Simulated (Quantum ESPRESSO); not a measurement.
GePd under changes of volume

One of the cells (15.747 Å³/atom); the others are scaled copies at fixed shape and fractional positions:

```
Pd Ge
1.0
     5.78200    0.00000    0.00000
     0.00000    3.48100    0.00000
     0.00000    0.00000    6.25900
Pd Ge
4 4
Direct
  0.49500 0.75000 0.33400
  0.50500 0.25000 0.66600
  0.00500 0.25000 0.83400
  0.99500 0.75000 0.16600
  0.31000 0.75000 0.92500
  0.69000 0.25000 0.07500
  0.19000 0.25000 0.42500
  0.81000 0.75000 0.57500
```

* Program: Quantum ESPRESSO 7.5
* Functional: LDA
* Potentials or basis: GBRV 1.5 LDA
* Cutoff: 612 eV
* Density cutoff: 4898 eV
* k mesh: 3 × 4 × 3
* Occupations: fermi-dirac, width 0.05 eV
* Spin: no spin polarisation

| volume (Å³/atom) | energy over the lowest point (meV/atom) | pressure (GPa) |
| --- | --- | --- |
| 14.802 | 34.95 | 11.8 |
| 15.117 | 15.54 | 7.4 |
| 15.432 | 4.21 | 3.6 |
| 15.747 | 0.00 | 0.2 |
| 16.062 | 2.07 | -2.8 |
| 16.377 | ? | ? |
| 16.692 | 22.21 | -7.8 |

Question: What does the run at 16.377 Å³/atom give?

Answer: Energy over the lowest point 9.65 meV/atom; pressure -5.5 GPa.

Worked out: A Birch-Murnaghan fit of order 3 (a polynomial in V^(-2/3)) to the other rows has its minimum at 15.79 Å³/atom with B0 = V·E''(V) = 157 GPa and B' = 5.3 at fixed shape and positions, which overstates the stiffness. It gives 9.69 meV/atom at 16.377 Å³/atom, against the run's 9.65, and -dE/dV = -5.2 GPa, against -5.5.

Energies are extrapolated to zero smearing.

Caveats: all runs use coarse meshes.

Time and hardware: 7 timed runs behind this (LDA single point; inputs of 8 atoms) took 85 to 99 s of wall time each (median 93 s), on 2 MPI ranks of Arm Neoverse N1. Launch command: `OMP_NUM_THREADS=1 mpirun -n 2 pw.x -nk 2 -in pw.in > pw.out`. The hosts were shared with other jobs.
